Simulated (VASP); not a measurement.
Here is a VASP 6.6.1 calculation.

File INCAR:

```
SYSTEM = CdH2O2
PREC = Accurate
ENCUT = 520
EDIFF = 1E-6
ISMEAR = 0
SIGMA = 0.05
LREAL = .False.
LASPH = .True.
NELM = 100
ALGO = Fast
ISIF = 2
LWAVE = .False.
LCHARG = .False.
GGA = PE
NBANDS = 21
```

File KPOINTS:

```
Automatic mesh
0
Gamma
  9 9 8
  0 0 0
```

POSCAR

```
CdH2O2
1.0
    4.1363224889      0.0000000000      0.0000000000
   -2.0681612445      3.5821603536      0.0000000000
    0.0000000000      0.0000000000      3.8274764605
Cd H O
1 2 2
Direct
    0.3333333333      0.6666666667      0.9873000000
    0.0000000000      0.0000000000      0.0080770000
    0.6666666667      0.3333333333      0.4318850000
    0.0000000000      0.0000000000      0.7861940000
    0.6666666667      0.3333333333      0.2118940000
```

Potentials or basis: VASP PAW PBE potentials, release 64 (Cd, H, O).

Command:

```console
$ cat potpaw_PBE.64/Cd/POTCAR potpaw_PBE.64/H/POTCAR potpaw_PBE.64/O/POTCAR > POTCAR
$ mpirun -np 1 vasp_std > vasp.out
```

Question: Predict the largest force.

Answer: 11.023 eV/Å.

Question: Predict the band gap on the k mesh.

Answer: 0.53 eV, indirect (least direct gap 1.38 eV).

Question: Estimate the pressure.

Answer: 10.1 GPa.

Forces on the atoms (eV/Å):
```
Cd    0.000   0.000  -0.117
H     0.000   0.000  10.081
H     0.000   0.000  10.849
O     0.000   0.000  -9.788
O     0.000   0.000 -11.023
```

Caveat: an odd mesh through Γ misses points on the zone boundary, where band edges often lie; forces of over 1 eV/Å show positions far from the minimum, so gaps and moduli don't describe the material at rest.

Cost: the PBE single point behind this (5 atoms in its input) took 63 s of wall time on one MPI rank of Intel Xeon Platinum 8259CL (Skylake/Cascade Lake). The host was shared with other jobs, which can slow a run.
